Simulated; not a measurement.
# HfW2 (Fmmm) in the unnamed code: atomic charges with HSE06

Aim: the atomic charges of HfW2 with HSE06.

All numbers are computed with the unnamed code; they aren't measurements. Logs are shortened: lines on timing, memory, paths and dates and some standing lists are left out, and cuts for length are marked.

### Step 1. The cell of the first run

The structure is orthorhombic, space group Fmmm (No. 69). The conventional cell has a = 3.101 Å, b = 4.549 Å, c = 13.226 Å, α = 90.00°, β = 90.00°, γ = 90.00°. Around W (site symmetry mm2) lie 6 W at 2.55 to 2.75 Å and 2 Hf at 2.77 Å. Hf (site symmetry mmm) has 6 Hf at 2.75 to 3.10 Å and 4 W at 2.77 Å as nearest neighbours.

The cell comes from a database or a generator and needn't be the stable form of this composition.

### Step 2. Atomic charges, HSE06 (volume scaled by 0.88)

Contents of input.yaml:

```yaml
crystal:
  lattice:
    - [0.0, 2.2745168953, 6.6130812354]
    - [1.5506960808, 0.0, 6.6130812354]
    - [1.5506960808, 2.2745168953, 0.0]
  atoms:
    - { symbol: W, position: [0.6732815, 0.6732815, 0.3267185] }
    - { symbol: W, position: [0.3267185, 0.3267185, 0.6732815] }
    - { symbol: Hf, position: [0.0, 0.0, 0.0] }
hamiltonian:
  xc: hse06
  pseudopotentials: { kind: paw }
kpoints:
  mp_grid: { grid: [5, 5, 5] }
scf:
  occupations: { method: methfessel_paxton, width: 0.2 }
output:
  forces: true
  stress: true
  eigenvalues: true
  bader: true
  populations: true
  write_density: true
  write_potential: true
  elf: true
  volumetric_format: npy
```

Potentials or basis: unnamed-code PAW.

Command:

```bash
> dft run input.yaml --threads 2 --pin off --max-ram 5632MiB --backend cpu --events-out ev --progress --plain --runs-dir out
```

Output:

```text
Warning: output.stress: scf.convergence.dr2_threshold = 1e-7 eV (the SCF's general default) is looser than the 3e-10 eV advised for a printed stress (1e-10 eV for each atom of the cell: 3). What an SCF threshold leaves in a stress goes as its square root, and in the free energy as the threshold itself, and one threshold admits the most on a small cell: of the crystals measured, under no hybrid functional and no lock of the moments, on runs that ended without the residual-converged pass, on stresses that held no estimate of that error, the worst erred by over 100 MPa in a component at 1e-7 eV an atom and by under 5 at 1e-10. Set scf.convergence.dr2_threshold to 3e-10 eV or tighter. The threshold is an SCF's pass mark: one that does not reach it within its budget of iterations ends unconverged, or closes short of it on a stop that the run arms, and scf.convergence.dr2_threshold's page says what that costs each kind of run
Warning: output.stress: scf.exx.energy_threshold = 1e-6 eV is looser than the 3e-8 eV advised for a stress under a hybrid functional (1e-8 eV for each atom of the cell: 3). Every SCF of the exchange loop can meet its threshold on dr2 while the loop round them stops early: no threshold on dr2 bounds what that leaves in the stress. Set scf.exx.energy_threshold to 3e-8 eV or tighter. The threshold is the loop's pass mark: a loop that does not reach it within its budget of cycles ends unconverged, and scf.exx.energy_threshold's page has the law
Warning: RAYON_NUM_THREADS=2 ignored (pool sized by the plan → 2); use --threads N
basis.fft_grid_basis auto: the FFT boxes are laid along the combinations [[1, -1, 0], [0, 1, 0], [0, 0, 1]] of the cell's own vectors, 2.753, 6.792 and 2.753 Å long. The dense box has 20×48×20 points. Along the cell's own vectors, as sized, it would have 48×48×20, 2.40 times as many. basis.fft_grid_basis: typed keeps the cell's own vectors: state it where this run's energies or levels are differenced outside the engine with another run's, or held beside a run that keeps those vectors. Those combinations have planes normal to reciprocal vector 3, as the cell's own vectors have. Each planar average written beside output.write_density, output.write_potential has a row for each plane of the box: 20. The volumetric files lie along those combinations, not along the cell's own vectors: a cube or XSF file states them, and fields.json those of NumPy files.
Engine: dft, x86_64-unknown-linux-gnu
Pseudopotentials: kind: paw
Pseudopotential: W, paw, valence charge 14, recommended cutoff 420 eV (normal), W.paw
Pseudopotential: Hf, paw, valence charge 26, recommended cutoff 420 eV (normal), Hf.paw
Functional definition: HSE06
  parameter a = 0.25
  parameter omega = 0.11/bohr
  exchange = pbe_x - a*pbe_x_sr(omega) + a*exact_x_sr(omega)
  correlation = pbe_c
Crystal: 3 atoms, lattice volume = 46.650 Å³
Basis set: ecut = 420 eV, 933 PW (Γ), FFT grids on a1−a2, a2, a3, exchange–correlation on 40×96×40 points (8 copies of the dense FFT grid, shifted against one another)
Bands: 33, of which v1, the nominal top of the filled ones, is band 27 counted from 1 (26 counted from 0)
Symmetry: 8 space group operations
Space group: Fmmm (ITA 69), of the structure as read, at distance tolerance 3.6e-5 Å
k-points: 27 of 125
Non-local potential: W, projectors of the file, l = 0: 3, l = 1: 2, l = 2: 2, l = 3: 1
Non-local potential: Hf, projectors of the file, l = 0: 3, l = 1: 2, l = 2: 2, l = 3: 3
PAW form: soft (Blöchl's): semilocal exchange-correlation on the pseudo side does not see the compensation charge
PAW frozen core: W, regenerated for the run's functional, and the local potential with it (the file was generated under x = pbe(κ = 0.804, μ = 0.2195149727645171), c = pbe(β = 0.06672455060314922))
PAW frozen core: Hf, regenerated for the run's functional, and the local potential with it (the file was generated under x = pbe(κ = 0.804, μ = 0.2195149727645171), c = pbe(β = 0.06672455060314922))
PAW one-centre angular grid: W, 590 points (default); XC on 64 Gauss nodes
PAW one-centre angular grid: Hf, 590 points (default); XC on 64 Gauss nodes
Initial density: superposition of atomic densities (neutral atoms: chi_scale 0, normalization atom), corrected by the library's trained network
Initial wavefunctions: pseudopotential atomic-orbital guess
Functional: x = pbe(κ = 0.804, μ = 0.2195149727645171), c = pbe(β = 0.06672455060314922), warm-up for x = pbe(κ = 0.804, μ = 0.2195149727645171) + 0.25 (exact − pbe) at short range (hse, ω = 0.20786987370883472 Å⁻¹), c = pbe(β = 0.06672455060314922); HSE06 as pw.x's `hse` composes it (authors' and Libxc's form: `xc: wpbeh`)
SCF iter   1: F=—  HF=-36489.983809 eV  |F-HF|=—  |Δ(HF+E_count)|=         —  Δρ=8.25e-3  dr2=1.04e-1  ethr=1.77e-3  ⟨swp⟩=5.2  Hψ=3409  notcnv=0
preconditioner: auto → Kerker (q_TF=auto, 2.796 Å⁻¹)  [metal: Δε(μ)=0.027 eV  Ē_g=13.429 eV  σ=0.200 eV  W_gap=0.11  n_scr=14 (ndim 8)  ℏωp=32.6 eV  f_vac=0.000  D(μ)=4.11/eV (n_scr^D=46)]
SCF iter   2: F=—  HF=-36489.976632 eV  |F-HF|=—  |Δ(HF+E_count)|=   7.18e-3  S|Δr|=    0.00e0  Δρ=4.59e-3  dr2=3.19e-2  ethr=1.93e-4  ⟨swp⟩=2.0  Hψ=1633  notcnv=0
iter 3 solved again at ethr=1.47e-6 eV; its pass at ethr=5.92e-5 eV (dr2=7.94e-4 eV) is discarded
SCF iter   3: F=—  HF=-36489.974848 eV  |F-HF|=—  |Δ(HF+E_count)|=   1.78e-3  S|Δr|=    0.00e0  Δρ=1.01e-3  dr2=7.71e-4  ethr=1.47e-6  ⟨swp⟩=3.7  Hψ=3609  notcnv=0
SCF iter   4: F=—  HF=-36489.974149 eV  |F-HF|=—  |Δ(HF+E_count)|=   6.99e-4  S|Δr|=    0.00e0  Δρ=7.15e-4  dr2=1.92e-4  ethr=1.43e-6  ⟨swp⟩=4.0  Hψ=2258  notcnv=0
SCF iter   5: F=—  HF=-36489.974143 eV  |F-HF|=—  |Δ(HF+E_count)|=   5.81e-6  S|Δr|=    0.00e0  Δρ=1.89e-4  dr2=6.16e-5  ethr=3.56e-7  ⟨swp⟩=3.2  Hψ=2035  notcnv=0
SCF iter   6: F=—  HF=-36489.974127 eV  |F-HF|=—  |Δ(HF+E_count)|=   1.58e-5  S|Δr|=    0.00e0  Δρ=4.37e-5  dr2=2.86e-6  ethr=1.14e-7  ⟨swp⟩=3.0  Hψ=1835  notcnv=0
SCF iter   7: F=—  HF=-36489.974127 eV  |F-HF|=—  |Δ(HF+E_count)|=   2.91e-7  S|Δr|=    0.00e0  Δρ=1.21e-5  dr2=5.93e-8  ethr=5.30e-9  ⟨swp⟩=4.0  Hψ=1898  notcnv=0
SCF iter   8: F=—  HF=-36489.974127 eV  |F-HF|=—  |Δ(HF+E_count)|=   6.27e-9  S|Δr|=    0.00e0  Δρ=2.26e-6  dr2=4.25e-9  ethr=1.10e-10  ⟨swp⟩=4.4  Hψ=2197  notcnv=0
[... 24 lines left out ...]
Frozen-core exchange: fock
SCF iter   1: F=—  HF=-36491.966682 eV  |F-HF|=—  |Δ(HF+E_count)|=         —  Δρ=1.56e-4  dr2=3.99e-5  ethr=1.59e-5  ⟨swp⟩=2.9  Hψ=1808  notcnv=0
preconditioner: auto → Kerker (q_TF=auto, 2.796 Å⁻¹)  [metal: Δε(μ)=0.083 eV  Ē_g=15.799 eV  σ=0.200 eV  W_gap=0.34  n_scr=14 (ndim 8)  ℏωp=32.6 eV  f_vac=0.000  D(μ)=2.56/eV (n_scr^D=28)]
SCF iter   2: F=—  HF=-36491.966688 eV  |F-HF|=—  |Δ(HF+E_count)|=   6.00e-6  S|Δr|=    0.00e0  Δρ=1.14e-4  dr2=2.98e-5  ethr=7.14e-8  ⟨swp⟩=3.8  Hψ=1899  notcnv=0
SCF iter   3: F=—  HF=-36491.966686 eV  |F-HF|=—  |Δ(HF+E_count)|=   1.80e-6  S|Δr|=    0.00e0  Δρ=5.07e-5  dr2=5.04e-6  ethr=5.51e-8  ⟨swp⟩=3.3  Hψ=1775  notcnv=0
SCF iter   4: F=—  HF=-36491.966686 eV  |F-HF|=—  |Δ(HF+E_count)|=   1.35e-7  S|Δr|=    0.00e0  Δρ=2.39e-5  dr2=1.14e-6  ethr=7.97e-9  ⟨swp⟩=3.6  Hψ=1802  notcnv=0
SCF iter   5: F=—  HF=-36491.966685 eV  |F-HF|=—  |Δ(HF+E_count)|=   2.26e-7  S|Δr|=    0.00e0  Δρ=9.37e-6  dr2=8.01e-8  ethr=1.96e-9  ⟨swp⟩=3.4  Hψ=1992  notcnv=0  defer=1
SCF iter   6: F=—  HF=-36491.966685 eV  |F-HF|=—  |Δ(HF+E_count)|=   1.68e-8  S|Δr|=    0.00e0  Δρ=2.05e-6  dr2=2.54e-9  ethr=1.44e-10  ⟨swp⟩=3.9  Hψ=2331  notcnv=0  defer=3
SCF iter   7: F=-36491.966685 eV  HF=-36491.966685 eV  |F-HF|=8.73e-10  |Δ(HF+E_count)|=  9.97e-10  S|Δr|=    0.00e0  Δρ=8.43e-7  dr2=9.75e-10  ethr=4.27e-12  ⟨swp⟩=4.3  Hψ=2415  notcnv=0  defer=3
SCF 3 converged in 7 iterations: F = -36491.966685 eV  dr2 = 9.75e-10
  Residual-converged pass: ⟨swp⟩=3.0  Hψ=2065  notcnv=0  max |occ|·‖R‖ = 2.5e-7 eV (tolerance 2.7e-7 eV)  dr2=9.79e-10  dr2_onsite=6.28e-10  max |Δocc| = 5.5e-13
hybrid outer 2: dexx = +6.437e-6 eV, tail = 8.00e-7 eV, Δε = 1.91e-2 eV (about 1.73e-3 eV left of the loop's levels), ΔF = 9.58e-5 eV/Å (tail 7.53e-4)
Exchange kernel: α = 0.2500, screened, ω = 0.2079 Å⁻¹, Wigner–Seitz truncation, v(0) = 1022.4920 eV·Å³, q-mesh 5×5×5, nearest image of the exchange supercell L = 13.76 Å, pair-density grid 18×45×18, without the augmentation charges, whose exchange is taken in its separable form by FFT convolution over the k-point mesh (the finest that the files' search goes to), smooth part of the exact exchange by density-matrix convolution
Frozen-core exchange: fock
SCF iter   1: F=—  HF=-36491.966685 eV  |F-HF|=—  |Δ(HF+E_count)|=         —  Δρ=6.83e-6  dr2=3.86e-8  ethr=7.41e-9  ⟨swp⟩=5.4  Hψ=1946  notcnv=0
preconditioner: auto → Kerker (q_TF=auto, 2.796 Å⁻¹)  [metal: Δε(μ)=0.084 eV  Ē_g=15.798 eV  σ=0.200 eV  W_gap=0.35  n_scr=14 (ndim 8)  ℏωp=32.6 eV  f_vac=0.000  D(μ)=2.55/eV (n_scr^D=28)]
SCF iter   2: F=—  HF=-36491.966685 eV  |F-HF|=—  |Δ(HF+E_count)|=   1.63e-8  S|Δr|=    0.00e0  Δρ=5.93e-6  dr2=3.95e-8  ethr=6.29e-11  ⟨swp⟩=4.2  Hψ=2027  notcnv=0  defer=4
SCF iter   3: F=—  HF=-36491.966685 eV  |F-HF|=—  |Δ(HF+E_count)|=   3.74e-9  S|Δr|=    0.00e0  Δρ=2.70e-6  dr2=6.61e-9  ethr=6.29e-11  ⟨swp⟩=3.1  Hψ=1704  notcnv=0  defer=8
SCF iter   4: F=—  HF=-36491.966685 eV  |F-HF|=—  |Δ(HF+E_count)|=  5.82e-10  S|Δr|=    0.00e0  Δρ=8.00e-7  dr2=1.42e-9  ethr=1.20e-11  ⟨swp⟩=3.7  Hψ=2040  notcnv=0  defer=5
SCF iter   5: F=-36491.966685 eV  HF=-36491.966685 eV  |F-HF|=3.78e-10  |Δ(HF+E_count)|=  4.22e-10  S|Δr|=    0.00e0  Δρ=5.13e-7  dr2=4.16e-10  ethr=2.51e-12  ⟨swp⟩=3.3  Hψ=1870  notcnv=0  defer=5
SCF 4 converged in 5 iterations: F = -36491.966685 eV  dr2 = 4.16e-10
  Residual-converged pass: ⟨swp⟩=3.0  Hψ=1899  notcnv=0  max |occ|·‖R‖ = 2.7e-7 eV (tolerance 2.7e-7 eV)  dr2=4.21e-10  dr2_onsite=7.92e-12  max |Δocc| = 2.9e-12
hybrid outer 3: dexx = +2.052e-8 eV, tail = 2.64e-9 eV, Δε = 3.33e-4 eV (about 4.95e-5 eV left of the loop's levels), ΔF = 1.98e-4 eV/Å (tail 4.85e-4)
hybrid SCF converged: 3 outer / 21 inner (+9 warm-up), last move |dexx| = 2.05e-8 eV, tail = 2.64e-9 eV
Stability not checked: this state was not tested for a lower state beside it, because the functional holds exact exchange (a hybrid, or Hartree-Fock), whose exchange loop this test does not read (fock_operator; see scf.lower_state_search)
Free energy (F): -36491.966685 eV
Frozen-core exchange: fock
Harris-Foulkes:  -36491.966685 eV  (|F-HF|=3.78e-10)
Internal energy: -36491.962559 eV  (E = F + TS)
E sigma→0 (E₀):  -36491.965653 eV
Entropy (-TS):   -0.004126 eV (-1.375 meV/atom)
Fermi energy:    24.411709 eV
--- Per-component energies (eV) ---
  E_band       = -34.026987
  E_kinetic    = 1338.294546
  E_local      = -6335.687809  (includes V_loc(G=0)·N_el)
  E_nonlocal   = -1252.780853
  E_hartree    = 2955.634290
  E_xc         = -666.082909
  E_vxc        = -595.073743  (∫ρ·V_xc dr)
  E_exx        = -196.969492  (= α·E_x^exact, valence–valence)
  E_paw        = -24020.520762  (= ΣΔE_a)
  E_vpaw       = 1293.892365  (= ΣTr[D̂ρ^β])
  E_aug_tail   = -0.000126  (compensation charges beyond the density's cutoff)
  E_ewald      = -8309.155789
  E_core_change = -4.693655  (= ΣΔE_core)
  E_smearing   = -0.004126  (= −TS)
  E_closure    = 0.000000  (closes the sum)
  Σ components = -36491.966685   (vs F -36491.966685, Δ=0.00e0)
--- Forces (eV/Å), atoms counted from 1 ---
  atom   1  W      0.00000000     0.00000000    -0.22289867
  atom   2  W      0.00000000     0.00000000     0.22289867
  atom   3  Hf     0.00000000     0.00000000     0.00000000
  max |Σ_I F_I| component: 0.00e0 eV/Å
--- Stress (GPa, compression-positive) ---
       33.509983       0.000000       0.000000
        0.000000      30.687085       0.000000
        0.000000       0.000000      33.275055
  P = ⅓ Tr σ = 32.4907 GPa (324.907 kbar)
--- Band table (eV; the first three rows and the last of 27) ---
  k-point 0: bands = ["-52.7261", "-52.5471", "-39.8595", "-16.2957", "-15.3834", "-15.1030", "-14.8965", "-14.8707", "-14.8614", "-7.3050", "-6.5367", "-6.2809", "10.2204", "10.3360", "10.3600", "10.4134", "10.4287", "10.4492", "10.4584", "14.4808", "17.8022", "18.7326", "21.4698", "23.2382", "23.4527", "23.6884", "24.1621", "25.1646", "26.0016", "27.6729", "28.1450", "28.2336", "28.2997"]
  k-point 1: bands = ["-52.6810", "-52.5357", "-39.8016", "-16.2290", "-15.7684", "-15.2391", "-15.0433", "-14.9620", "-14.9055", "-7.2227", "-7.1289", "-6.4344", "10.2577", "10.3386", "10.3802", "10.3812", "10.4214", "10.4244", "10.4527", "16.1303", "18.9962", "19.9532", "21.2447", "22.3477", "22.7966", "23.1242", "23.7543", "24.6038", "26.4032", "27.1444", "27.8566", "28.2889", "28.9537"]
  k-point 2: bands = ["-52.5901", "-52.5343", "-39.7065", "-16.3216", "-16.2946", "-15.5003", "-15.2988", "-14.9366", "-14.9199", "-8.1216", "-7.0753", "-6.5257", "10.2851", "10.3297", "10.3424", "10.3993", "10.4212", "10.4444", "10.4513", "18.2652", "18.6856", "19.9793", "21.2504", "21.6031", "22.7470", "23.5171", "23.8829", "25.6848", "27.3880", "28.1564", "29.0654", "29.4732", "30.8508"]
  k-point 26: bands = ["-52.6809", "-52.5357", "-39.8016", "-16.2372", "-15.7520", "-15.2490", "-15.0411", "-14.9590", "-14.9097", "-7.2255", "-7.1253", "-6.4340", "10.2577", "10.3385", "10.3804", "10.3813", "10.4218", "10.4249", "10.4530", "16.8607", "17.6966", "19.6437", "21.3909", "22.6087", "22.8954", "23.4701", "24.2762", "24.6483", "26.9861", "27.1367", "27.6777", "28.6021", "28.7932"]
--- Löwdin populations: 3 sites ---
  site symbol       q [e]
     0      W     13.8020
     1      W     13.8020
     2     Hf     26.0834
  spilling = 0.005789 (of n_electrons = 54.000000)
--- Bader charges: 3 sites ---
  site symbol  charge [e]  shift [e]
     0      W     -0.3900     0.0001
     1      W     -0.3901     0.0001
     2     Hf      0.7801     0.0002
  estimated error of the sums over rays = 5.9e-4 e
```

Wall time 84 s (2 threads of Intel Xeon Platinum 8175M at 2.50GHz (Skylake/Cascade Lake), shared host); peak memory 1.5 GiB.

Results:

```
Free energy            : -36491.9667 eV
Pressure               : 32.5 GPa
Largest force          : 0.223 eV/Å
Band gap on the k mesh : none (metal or under the smearing width)
Bader charges          : W -0.39; Hf +0.78 e
```

Forces in eV/Å, atoms in the order of the input:
```
W    0.000  0.000 -0.223
W    0.000  0.000  0.223
Hf   0.000  0.000  0.000
```

Levels at points of the mesh, in eV from the Fermi level:
```csv
k point,band 25,band 26,band 27,band 28,band 29,band 30
"(0.00, 0.00, 0.00)",-0.96,-0.72,-0.25,0.75,1.59,3.26
```

Caveat: the k mesh is coarse (spacing up to 0.50 Å⁻¹), so the values aren't converged, least of all with exact exchange; so large a pressure means that the cell lies far from this level's equilibrium, or that cutoff or potentials fall short; the PAW data sets come from PBE, with cores solved anew for the run's functional, which leaves a small shift of forces and pressure; the thresholds are loose for stress. The run has no spin-orbit coupling, so splittings on Hf, W are missing.
